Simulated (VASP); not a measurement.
The system is TiHgO3.

```
O Ti Hg
1.0
     2.72212    4.71486    0.00000
    -2.72212    4.71486    0.00000
    -2.72212    1.57161    4.59044
O Ti Hg
6 2 2
Direct
  0.66500 0.08500 0.75000
  0.25000 0.91500 0.75000
  0.83500 0.50000 0.75000
  0.75000 0.08500 0.25000
  0.33500 0.91500 0.25000
  0.16500 0.50000 0.25000
  0.00000 0.00000 0.00000
  0.50000 0.00000 0.50000
  0.25000 0.50000 0.75000
  0.75000 0.50000 0.25000
```

Program: VASP 6.6.1. Alike in all runs: task single point; potentials or basis VASP PAW PBE potentials, release 64 (O, Ti_sv, Hg); no spin polarisation; cell as given; k mesh 5 × 5 × 5; cutoff (eV) 520; smearing fermi-dirac 0.1 eV.

Problem. Order these runs on this cell by their pressure, lowest first.
A. level PBEsol+D4
B. level PBE
C. level revPBE

Solution. A (-8.7 GPa), B (0.3 GPa), C (3.8 GPa).

Caveats: the PAW data sets were made with another functional, which shifts forces and pressure a little (some runs).

Timing: 3 timed runs behind this (inputs of 10 atoms) needed 6.5 to 8.7 min of wall time each, on one MPI rank of AMD EPYC 7R13 (Zen 3). The hosts were shared, so the times are rough.
